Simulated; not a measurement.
# Ge (Fmmm): further runs

Runs on Ge. Level: PBEsol. Tasks: relaxation of cell and atoms.

Everything below comes from runs of the program. Logs are shortened: lines on timing, memory, paths and dates and some standing lists are left out, and cuts for length are marked.

## 1. Starting point

It takes space group Fmmm (No. 69, orthorhombic). The conventional cell has a = 5.261 Å, b = 5.771 Å, c = 10.231 Å, α = 90.00°, β = 90.00°, γ = 90.00°. Ge (site symmetry m2m) has 5 Ge at 2.61 to 2.73 Å as nearest neighbours. Ge (site symmetry mm2) is surrounded by 6 Ge at 2.71 to 2.96 Å.

This isn't the form of Ge at room conditions, which is diamond.

## 2. Relaxation of cell and atoms, PBEsol, target pressure 10 GPa, at which the enthalpy is minimised

The input, input.yaml:

```yaml
crystal:
  lattice:
    - [0.0, 2.88574, 5.115665]
    - [2.630497, 0.0, 5.115665]
    - [2.630497, 2.88574, 0.0]
  atoms:
    - { symbol: Ge, position: [0.72649, 0.27351, 0.72649] }
    - { symbol: Ge, position: [0.27351, 0.72649, 0.27351] }
    - { symbol: Ge, position: [0.218133, 0.218133, 0.781867] }
    - { symbol: Ge, position: [0.781867, 0.781867, 0.218133] }
hamiltonian:
  xc: pbesol
  pseudopotentials: { kind: paw }
kpoints:
  mp_grid: { grid: [7, 7, 7] }
scf:
  occupations: { method: fermi_dirac, width: 0.05 }
output:
  forces: true
  stress: true
  eigenvalues: true
relax:
  f_tol: 0.01
  max_steps: 40
  cell: { stress_tol: 0.05, p_target: 10.0 }
```

Potentials or basis: built-in PAW.

On the command line:

```sh
$ dft run input.yaml --threads 2 --pin off --max-ram 5632MiB --backend cpu --events-out ev --progress --plain --runs-dir out
```

Log:

```text
Warning: RAYON_NUM_THREADS=2 ignored (pool sized by the plan → 2); use --threads N
Engine: dft, x86_64-unknown-linux-gnu
Pseudopotentials: kind: paw
Pseudopotential: Ge, paw, valence charge 14, recommended cutoff 420 eV (normal), Ge.paw
Functional definition: PBEsol
  exchange = pbesol_x
  correlation = pbesol_c
Crystal: 4 atoms, lattice volume = 77.665 Å³
Basis set: ecut = 420 eV, 1525 PW (Γ), exchange–correlation on 80×80×54 points (8 copies of the dense FFT grid, shifted against one another)
Bands: 34, of which v1, the nominal top of the filled ones, is band 28 counted from 1 (27 counted from 0)
Symmetry: 8 space group operations
Space group: Fmmm (ITA 69), of the structure as read, at distance tolerance 4.3e-5 Å
k-points: 64 of 343
Non-local potential: Ge, projectors of the file, l = 0: 2, l = 1: 2, l = 2: 3, l = 3: 1
PAW form: soft (Blöchl's): semilocal exchange-correlation on the pseudo side does not see the compensation charge
PAW frozen core: Ge, regenerated for the run's functional, and the local potential with it (the file was generated under x = pbe(κ = 0.804, μ = 0.2195149727645171), c = pbe(β = 0.06672455060314922))
PAW one-centre angular grid: Ge, 590 points (default); XC on 64 Gauss nodes
Initial density: superposition of atomic densities (neutral atoms: chi_scale 0, normalization atom), corrected by the library's trained network
Initial wavefunctions: pseudopotential atomic-orbital guess
Functional: x = pbesol(κ = 0.804, μ = 0.12345679012345678), c = pbesol(β = 0.046)
SCF iter   1: F=—  HF=-17013.279538 eV  |F-HF|=—  |Δ(HF+E_count)|=         —  Δρ=2.11e-3  dr2=2.31e-3  ethr=1.77e-3  ⟨swp⟩=6.0  Hψ=8253  notcnv=0  defer=11
preconditioner: auto → Kerker (q_TF=auto, 2.584 Å⁻¹)  [metal: Δε(μ)=0.056 eV  Ē_g=22.319 eV  σ=0.050 eV  W_gap=0.26  n_scr=28 (ndim 8)  ℏωp=31.5 eV  f_vac=0.000  D(μ)=1.51/eV (n_scr^D=10)]
SCF iter   2: F=—  HF=-17013.276959 eV  |F-HF|=—  |Δ(HF+E_count)|=   2.58e-3  Δρ=1.17e-3  dr2=8.53e-4  ethr=4.12e-6  ⟨swp⟩=2.0  Hψ=4067  notcnv=0  defer=14
SCF iter   3: F=—  HF=-17013.276936 eV  |F-HF|=—  |Δ(HF+E_count)|=   2.27e-5  Δρ=5.25e-4  dr2=2.14e-4  ethr=1.52e-6  ⟨swp⟩=1.0  Hψ=2132  notcnv=0  defer=14
SCF iter   4: F=—  HF=-17013.276919 eV  |F-HF|=—  |Δ(HF+E_count)|=   1.72e-5  Δρ=7.64e-5  dr2=5.26e-6  ethr=3.82e-7  ⟨swp⟩=2.4  Hψ=2763  notcnv=0  defer=14
SCF iter   5: F=—  HF=-17013.276916 eV  |F-HF|=—  |Δ(HF+E_count)|=   3.56e-6  Δρ=4.57e-5  dr2=8.93e-7  ethr=9.39e-9  ⟨swp⟩=2.0  Hψ=3933  notcnv=0  defer=14
SCF iter   6: F=—  HF=-17013.276915 eV  |F-HF|=—  |Δ(HF+E_count)|=   9.55e-7  Δρ=1.54e-5  dr2=9.82e-8  ethr=1.79e-10  ⟨swp⟩=4.6  Hψ=8920  notcnv=0
SCF iter   7: F=-17013.276914 eV  HF=-17013.276914 eV  |F-HF|=2.18e-8  |Δ(HF+E_count)|=   8.55e-8  Δρ=5.75e-6  dr2=1.15e-8  ethr=1.75e-10  ⟨swp⟩=4.0  Hψ=7581  notcnv=0
SCF 1 converged in 7 iterations: F = -17013.276914 eV  dr2 = 1.15e-8
relax step   1: F+E_penalty+E_count = -17013.27691446 eV  Δ(F+E_penalty+E_count) = +0.000e0 eV  max|allowed force component| = 4.292e-2 eV/Å  Δτ_max = 0.0000 Å  P = -3.496 GPa  Ω = 77.665 Å³  (7 SCF iters, dr2 threshold 1.00e-7 eV, accepted)
Crystal: 4 atoms, lattice volume = 67.939 Å³
Basis set: ecut = 420 eV, 1333 PW (Γ), exchange–correlation on 80×80×54 points (8 copies of the dense FFT grid, shifted against one another)
Initial density: handed on by an earlier stage of this run
Initial wavefunctions: those handed on with the density
iter 1 solved again at ethr=1.31e-5 eV; its pass at ethr=3.10e-3 eV (dr2=7.33e-3 eV) is discarded
SCF iter   1: F=—  HF=-17013.197141 eV  |F-HF|=—  |Δ(HF+E_count)|=         —  Δρ=4.46e-3  dr2=7.40e-3  ethr=1.31e-5  ⟨swp⟩=1.9  Hψ=11628  notcnv=0
[... 60 lines left out ...]
preconditioner: auto → Kerker (q_TF=auto, 2.652 Å⁻¹)  [metal: Δε(μ)=0.058 eV  Ē_g=23.024 eV  σ=0.050 eV  W_gap=0.27  n_scr=28 (ndim 8)  ℏωp=34.1 eV  f_vac=0.000  D(μ)=1.19/eV (n_scr^D=2)]
SCF iter   2: F=—  HF=-17013.126928 eV  |F-HF|=—  |Δ(HF+E_count)|=   2.05e-6  Δρ=6.79e-5  dr2=1.61e-6  ethr=7.13e-9  ⟨swp⟩=1.0  Hψ=2176  notcnv=0
SCF iter   3: F=—  HF=-17013.126928 eV  |F-HF|=—  |Δ(HF+E_count)|=   1.43e-7  Δρ=1.21e-5  dr2=7.86e-8  ethr=2.87e-9  ⟨swp⟩=2.2  Hψ=3980  notcnv=0
SCF iter   4: F=-17013.126928 eV  HF=-17013.126928 eV  |F-HF|=1.53e-9  |Δ(HF+E_count)|=   7.08e-8  Δρ=5.76e-6  dr2=9.81e-9  ethr=9.84e-11  ⟨swp⟩=4.0  Hψ=6589  notcnv=0
SCF 7 converged in 4 iterations: F = -17013.126928 eV  dr2 = 9.81e-9
relax step   7: F+E_penalty+E_count = -17013.12692759 eV  Δ(F+E_penalty+E_count) = -7.981e-4 eV  max|allowed force component| = 7.517e-4 eV/Å  Δτ_max = 0.0015 Å  P = +10.006 GPa  Ω = 66.330 Å³  energy of the carried Pulay correction = +2.151e-3 eV  (4 SCF iters, dr2 threshold 5.51e-8 eV, accepted)
Basis set: ecut = 420 eV, 1295 PW (Γ), exchange–correlation on 80×80×50 points (8 copies of the dense FFT grid, shifted against one another)
Initial wavefunctions: pseudopotential atomic-orbital guess (no wavefunctions were taken with the density)
iter 1 solved again at ethr=1.37e-7 eV; its pass at ethr=3.10e-3 eV (dr2=7.68e-5 eV) is discarded
SCF iter   1: F=—  HF=-17013.124293 eV  |F-HF|=—  |Δ(HF+E_count)|=         —  Δρ=1.04e-4  dr2=1.66e-6  ethr=1.37e-7  ⟨swp⟩=2.8  Hψ=12701  notcnv=0
preconditioner: auto → Kerker (q_TF=auto, 2.652 Å⁻¹)  [metal: Δε(μ)=0.059 eV  Ē_g=23.024 eV  σ=0.050 eV  W_gap=0.27  n_scr=28 (ndim 8)  ℏωp=34.1 eV  f_vac=0.000  D(μ)=1.19/eV (n_scr^D=2)]
SCF iter   2: F=—  HF=-17013.124290 eV  |F-HF|=—  |Δ(HF+E_count)|=   3.45e-6  Δρ=1.09e-4  dr2=3.49e-6  ethr=2.96e-9  ⟨swp⟩=2.0  Hψ=3973  notcnv=0
SCF iter   3: F=—  HF=-17013.124291 eV  |F-HF|=—  |Δ(HF+E_count)|=   5.72e-7  Δρ=4.48e-5  dr2=6.91e-7  ethr=2.96e-9  ⟨swp⟩=3.0  Hψ=4132  notcnv=0
SCF iter   4: F=—  HF=-17013.124290 eV  |F-HF|=—  |Δ(HF+E_count)|=   3.99e-7  Δρ=6.48e-6  dr2=2.48e-8  ethr=1.23e-9  ⟨swp⟩=2.0  Hψ=3974  notcnv=0
SCF iter   5: F=—  HF=-17013.124290 eV  |F-HF|=—  |Δ(HF+E_count)|=   1.46e-8  Δρ=1.02e-6  dr2=5.84e-10  ethr=4.42e-11  ⟨swp⟩=2.0  Hψ=3973  notcnv=0
SCF iter   6: F=-17013.124290 eV  HF=-17013.124290 eV  |F-HF|=7.28e-12  |Δ(HF+E_count)|=  2.15e-10  Δρ=1.87e-7  dr2=2.42e-11  ethr=1.00e-12  ⟨swp⟩=3.0  Hψ=8278  notcnv=0
SCF 8 converged in 6 iterations: F = -17013.124290 eV  dr2 = 2.42e-11
relax step   8: F+E_penalty+E_count = -17013.12429019 eV  Δ(F+E_penalty+E_count) = +2.637e-3 eV  max|allowed force component| = 8.028e-4 eV/Å  Δτ_max = 0.0000 Å  P = +10.016 GPa  Ω = 66.330 Å³  stress off target by 3.19e-2 GPa  SCF on the basis re-selected at this cell (its energy is not comparable with the rows above)  (6 SCF iters)
basis re-selected at this cell: Δ(F+E_penalty+E_count) = +2.637e-3 eV, ΔP = +0.010 GPa vs the last step (what re-selecting the basis moved, of the pressure what is left beyond the Pulay correction that the steps carried, after the strain that the cell walked since its last selection, with what the two solves' SCF thresholds leave and, on support functions, any second-order correction that the steps lacked; it is no measure of the basis error at this ecutwfc). The dense FFT grid was sized anew with the basis: this SCF ran on 40×40×25 points, the steps before it on 40×40×27, so part of this shift can come from that change (see relax.cell in the input reference). This SCF's stress stands 3.19e-2 GPa from its target on what of the cell is left free (relax.cell.stress_tol is 5.00e-2 GPa) and its largest allowed force component is 8.03e-4 eV/Å (relax.f_tol is 1.00e-2 eV/Å): within both
SCF converged after 6 iterations
Free energy (F): -17013.124290 eV
Harris-Foulkes:  -17013.124290 eV  (|F-HF|=7.28e-12)
Internal energy: -17013.114238 eV  (E = F + TS)
E sigma→0 (E₀):  -17013.119264 eV
Entropy (-TS):   -0.010052 eV (-2.513 meV/atom)
Fermi energy:    12.809040 eV
--- Per-component energies (eV) ---
  E_band       = -359.209069
  E_kinetic    = 451.638135
  E_local      = -8221.937761  (includes V_loc(G=0)·N_el)
  E_nonlocal   = 1675.559595
  E_hartree    = 3620.597382
  E_xc         = -304.541954
  E_vxc        = -264.826439  (∫ρ·V_xc dr)
  E_paw        = -7909.916682  (= ΣΔE_a)
  E_vpaw       = -1240.838993  (= ΣTr[D̂ρ^β])
  E_aug_tail   = 0.001372  (compensation charges beyond the density's cutoff)
  E_ewald      = -6328.186070
  E_core_change = 3.671745  (= ΣΔE_core)
  E_smearing   = -0.010052  (= −TS)
  E_closure    = 0.000000  (closes the sum)
  Σ components = -17013.124290   (vs F -17013.124290, Δ=0.00e0)
--- Forces (eV/Å), atoms counted from 1 ---
  atom   1  Ge     0.00000000    -0.00012572     0.00000000
  atom   2  Ge     0.00000000     0.00012572     0.00000000
  atom   3  Ge     0.00000000     0.00000000    -0.00080276
  atom   4  Ge     0.00000000     0.00000000     0.00080276
  max |Σ_I F_I| component: 1.08e-19 eV/Å
--- Stress (GPa, compression-positive) ---
       10.031892       0.000000       0.000000
        0.000000      10.025979       0.000000
        0.000000       0.000000       9.991248
  P = ⅓ Tr σ = 10.0164 GPa (100.164 kbar)
--- Band table (eV; the first three rows and the last of 64) ---
  k-point 0: bands = ["-12.0438", "-11.9936", "-11.9321", "-11.9208", "-11.9148", "-11.9120", "-11.8927", "-11.8852", "-11.8529", "-11.8189", "-11.7985", "-11.7672", "-11.7058", "-11.7017", "-11.6949", "-11.6862", "-11.6837", "-11.6767", "-11.5908", "-11.5702", "-1.4778", "4.3120", "6.2044", "9.5296", "9.8303", "10.0568", "10.3257", "10.5490", "10.7001", "15.6776", "16.0671", "17.2174", "20.3089", "20.7741"]
  k-point 1: bands = ["-12.0257", "-11.9813", "-11.9300", "-11.9131", "-11.9093", "-11.9028", "-11.8916", "-11.8707", "-11.8459", "-11.8147", "-11.7912", "-11.7741", "-11.7127", "-11.7096", "-11.7033", "-11.6951", "-11.6906", "-11.6852", "-11.6052", "-11.5893", "-1.2253", "4.1559", "6.6815", "7.4932", "8.2484", "10.3035", "10.7199", "11.9127", "12.1281", "15.9688", "16.7026", "17.3097", "18.9338", "19.6586"]
  k-point 2: bands = ["-11.9759", "-11.9467", "-11.9305", "-11.9061", "-11.8852", "-11.8837", "-11.8699", "-11.8373", "-11.8289", "-11.8039", "-11.7918", "-11.7711", "-11.7379", "-11.7330", "-11.7248", "-11.7144", "-11.7132", "-11.7045", "-11.6481", "-11.6324", "-0.4676", "4.0932", "4.7325", "6.5670", "8.4619", "10.5809", "11.4838", "13.2093", "13.7793", "14.2958", "16.4197", "16.9471", "18.5703", "19.0616"]
  k-point 63: bands = ["-12.0066", "-11.9670", "-11.9140", "-11.8931", "-11.8888", "-11.8731", "-11.8680", "-11.8573", "-11.8269", "-11.8071", "-11.8021", "-11.7708", "-11.7496", "-11.7438", "-11.7375", "-11.7340", "-11.6969", "-11.6943", "-11.6184", "-11.5935", "0.2807", "0.5103", "6.1402", "8.7408", "10.2911", "11.6812", "13.3196", "13.3332", "13.8191", "14.1408", "15.3570", "16.4913", "17.7082", "17.8708"]
--- Relaxed structure (7 steps of the walk, 6 accepted, 1 SCFs on fresh bases) ---
  F+E_penalty+E_count = -17013.12429019 eV   max|allowed force component| = 8.028e-4 eV/Å   (the final SCF, on the basis selected at the relaxed cell)
  cell:  # Å, volume = 66.3305 Å³
    - [0.0, 2.7580157995904795, 4.763082327020754]
    - [2.5246338475707577, 0.0, 4.763082327020754]
    - [2.5246338475707577, 2.7580157995904795, 0.0]
  atoms:
    - { symbol: Ge, position: [0.7300864511873885, 0.26991354881261154, 0.7300864511873884] }
    - { symbol: Ge, position: [0.26991354881261154, 0.7300864511873885, 0.26991354881261154] }
    - { symbol: Ge, position: [0.22864612657421224, 0.22864612657421224, 0.7713538734257878] }
    - { symbol: Ge, position: [0.7713538734257878, 0.7713538734257878, 0.22864612657421224] }
```

It took 19 s on 2 threads of Intel Xeon 6975P-C (Granite Rapids), shared host; peak memory 0.51 GiB.

Results:

```
Free energy                                            : -17013.1243 eV
Relaxed volume                                         : 16.58 Å³/atom
Relaxed cell                                           : a = 5.504 Å, b = 5.391 Å, c = 3.739 Å, α = 71.57°, β = 68.31°, γ = 40.13°
Space group after relaxing (to 0.05 Å)                 : Fmmm (No. 69)
Energy change on relaxing (the enthalpy is what falls) : +38.2 meV/atom
Ionic steps                                            : 7
Pressure after relaxing                                : 10.0 GPa
Band gap on the k mesh                                 : none (metal or under the smearing width)
```

The path:
| step | energy change (eV) | largest force (eV/Å) | volume (Å³) |
| --- | --- | --- | --- |
| 1 | 0.0000 | 0.0429 | 77.67 |
| 2 | 0.0775 | 0.1348 | 67.94 |
| 3 | 0.1825 | 0.0954 | 65.91 |
| 4 | 0.1549 | 0.0585 | 66.30 |
| 5 | 0.1508 | 0.0050 | 66.32 |
| 6 | 0.1500 | 0.0008 | 66.33 |
| 7 | 0.1526 | 0.0008 | 66.33 |

Final structure:
```cif
data_structure
_symmetry_space_group_name_H-M 'P 1'
_symmetry_Int_Tables_number 1
_cell_length_a 5.5040
_cell_length_b 5.3908
_cell_length_c 3.7390
_cell_angle_alpha 71.566
_cell_angle_beta 68.308
_cell_angle_gamma 40.127
_cell_volume 66.33
loop_
_atom_site_label
_atom_site_type_symbol
_atom_site_fract_x
_atom_site_fract_y
_atom_site_fract_z
_atom_site_occupancy
Ge1 Ge 0.73009 0.26991 0.73009 1
Ge2 Ge 0.26991 0.73009 0.26991 1
Ge3 Ge 0.22865 0.22865 0.77135 1
Ge4 Ge 0.77135 0.77135 0.22865 1
```

Levels at points of the mesh, in eV from the Fermi level:
| k point | band 25 | band 26 | band 27 | band 28 | band 29 | band 30 | band 31 | band 32 |
| --- | --- | --- | --- | --- | --- | --- | --- | --- |
| (0.00, 0.00, 0.00) | -2.98 | -2.75 | -2.48 | -2.26 | -2.11 | 2.87 | 3.26 | 4.41 |

Caveat: the plane-wave basis is chosen anew once the cell has moved, so the energies of steps on either side of that aren't comparable; the PAW data sets come from PBE, with cores solved anew for the run's functional, which leaves a small shift of forces and pressure.

## 3. Relaxation of cell and atoms, PBEsol, target pressure 20 GPa, at which the enthalpy is minimised

Changes to input.yaml since step 2:

```diff
@@ -24,2 +24,2 @@
   max_steps: 40
-  cell: { stress_tol: 0.05, p_target: 10.0 }
+  cell: { stress_tol: 0.05, p_target: 20.0 }
```

Potentials or basis: built-in PAW.

On the command line:

```sh
$ dft run input.yaml --threads 2 --pin off --max-ram 5632MiB --backend cpu --events-out ev --progress --plain --runs-dir out
```

It took 26 s on 2 threads of Intel Xeon 6975P-C (Granite Rapids), shared host; peak memory 0.51 GiB.

The run converged. Its results:

- Free energy: -17012.7097 eV
- Relaxed volume: 15.45 Å³/atom
- Relaxed cell: a = 5.369 Å, b = 5.265 Å, c = 3.653 Å, α = 71.45°, β = 68.38°, γ = 40.17°
- Space group after relaxing (to 0.05 Å): Fmmm (No. 69)
- Energy change on relaxing (the enthalpy is what falls): +141.8 meV/atom
- Ionic steps: 9
- Pressure after relaxing: 20.0 GPa
- Largest force after relaxing: 0.009 eV/Å
- Band gap on the k mesh: none (metal or under the smearing width)

Forces on the atoms (eV/Å):
```
Ge   0.000 -0.009  0.000
Ge   0.000  0.009  0.000
Ge   0.000  0.000 -0.001
Ge   0.000  0.000  0.001
```

The path:
```csv
step,energy change (eV),largest force (eV/Å),volume (Å³)
1,0.0000,0.0429,77.67
2,0.1071,0.1537,67.44
3,0.7645,0.1812,60.46
4,0.5535,0.0216,61.98
5,0.5727,0.0196,61.79
6,0.5727,0.0305,61.75
7,0.5668,0.0223,61.79
8,0.5635,0.0094,61.81
9,0.5673,0.0094,61.81
```

Final structure:
```
Ge
1.0
     0.00000    2.68841    4.64729
     2.47370    0.00000    4.64729
     2.47370    2.68841    0.00000
Ge
4
Direct
  0.73337 0.26663 0.73337
  0.26663 0.73337 0.26663
  0.23206 0.23206 0.76794
  0.76794 0.76794 0.23206
```

Levels at points of the mesh, in eV from the Fermi level:
| k point | band 26 | band 27 | band 28 | band 29 | band 30 | band 31 |
| --- | --- | --- | --- | --- | --- | --- |
| (0.00, 0.00, 0.00) | -2.80 | -2.78 | -2.43 | -2.31 | 2.80 | 3.08 |

Caveat: the volume moved by over 15 %; the plane-wave basis is chosen anew once the cell has moved, so the energies of steps on either side of that aren't comparable; the PAW data sets come from PBE, with cores solved anew for the run's functional, which leaves a small shift of forces and pressure.

## 4. Relaxation of cell and atoms, PBEsol, target pressure 30 GPa, at which the enthalpy is minimised

Changes to input.yaml since step 3:

```diff
@@ -24,2 +24,2 @@
   max_steps: 40
-  cell: { stress_tol: 0.05, p_target: 20.0 }
+  cell: { stress_tol: 0.05, p_target: 30.0 }
```

On the command line:

```sh
$ dft run input.yaml --threads 2 --pin off --max-ram 5632MiB --backend cpu --events-out ev --progress --plain --runs-dir out
```

Run time: 22 s. Hardware: 2 threads of Intel Xeon 6975P-C (Granite Rapids), shared host; peak memory 0.51 GiB.

The run converged. Its results:

- Free energy: -17012.1996 eV
- Relaxed volume: 14.63 Å³/atom
- Relaxed cell: a = 5.267 Å, b = 5.167 Å, c = 3.589 Å, α = 71.38°, β = 68.39°, γ = 40.22°
- Space group after relaxing (to 0.05 Å): Fmmm (No. 69)
- Energy change on relaxing (the enthalpy is what falls): +269.3 meV/atom
- Ionic steps: 10
- Pressure after relaxing: 30.0 GPa
- Largest force after relaxing: 0.005 eV/Å
- Band gap on the k mesh: none (metal or under the smearing width)

Forces on the atoms (eV/Å):
```
Ge   0.000 -0.001  0.000
Ge   0.000  0.001  0.000
Ge   0.000  0.000  0.005
Ge   0.000  0.000 -0.005
```

The path:
| step | energy change (eV) | largest force (eV/Å) | volume (Å³) |
| --- | --- | --- | --- |
| 1 | 0.0000 | 0.0429 | 77.67 |
| 2 | 0.1194 | 0.1648 | 67.25 |
| 3 | 1.0401 | 0.2939 | 58.90 |
| 4 | 1.0864 | 0.0642 | 58.54 |
| 5 | 1.0824 | 0.0151 | 58.49 |
| 6 | 1.0798 | 0.0277 | 58.49 |
| 7 | 1.0820 | 0.0269 | 58.47 |
| 8 | 1.0736 | 0.0110 | 58.51 |
| 9 | 1.0728 | 0.0053 | 58.51 |
| 10 | 1.0773 | 0.0053 | 58.51 |

Final structure:
```cif
data_structure
_symmetry_space_group_name_H-M 'P 1'
_symmetry_Int_Tables_number 1
_cell_length_a 5.2666
_cell_length_b 5.1669
_cell_length_c 3.5887
_cell_angle_alpha 71.383
_cell_angle_beta 68.395
_cell_angle_gamma 40.222
_cell_volume 58.51
loop_
_atom_site_label
_atom_site_type_symbol
_atom_site_fract_x
_atom_site_fract_y
_atom_site_fract_z
_atom_site_occupancy
Ge1 Ge 0.73466 0.26534 0.73466 1
Ge2 Ge 0.26534 0.73466 0.26534 1
Ge3 Ge 0.23351 0.23351 0.76649 1
Ge4 Ge 0.76649 0.76649 0.23351 1
```

Levels at points of the mesh, in eV from the Fermi level:
```
           k point  band 26  band 27  band 28  band 29  band 30  band 31
(0.00, 0.00, 0.00)    -2.78    -2.62    -2.58    -2.48     2.70     2.93
```

Caveat: the volume moved by over 15 %; the plane-wave basis is chosen anew once the cell has moved, so the energies of steps on either side of that aren't comparable; the PAW data sets come from PBE, with cores solved anew for the run's functional, which leaves a small shift of forces and pressure.

## 5. The runs side by side

```csv
cell,target pressure (GPa),gap on the mesh (eV),pressure (GPa),largest force (eV/Å)
relaxed to 10 GPa,10,none,10.0,-
relaxed to 20 GPa,20,none,20.0,0.01
relaxed to 30 GPa,30,none,30.0,0.01
```

Alike in all rows: task relaxation of cell and atoms; level PBEsol; potentials or basis built-in PAW; no spin polarisation; k mesh 7 × 7 × 7; cutoff (eV) 420; smearing fermi-dirac 0.05 eV.

Caveats: the plane-wave basis is chosen anew once the cell has moved, so the energies of steps on either side of that aren't comparable; the PAW data sets come from PBE, with cores solved anew for the run's functional, which leaves a small shift of forces and pressure; the volume moved by over 15 % (some runs).

Absolute energies hang on the potentials; compare differences alone.
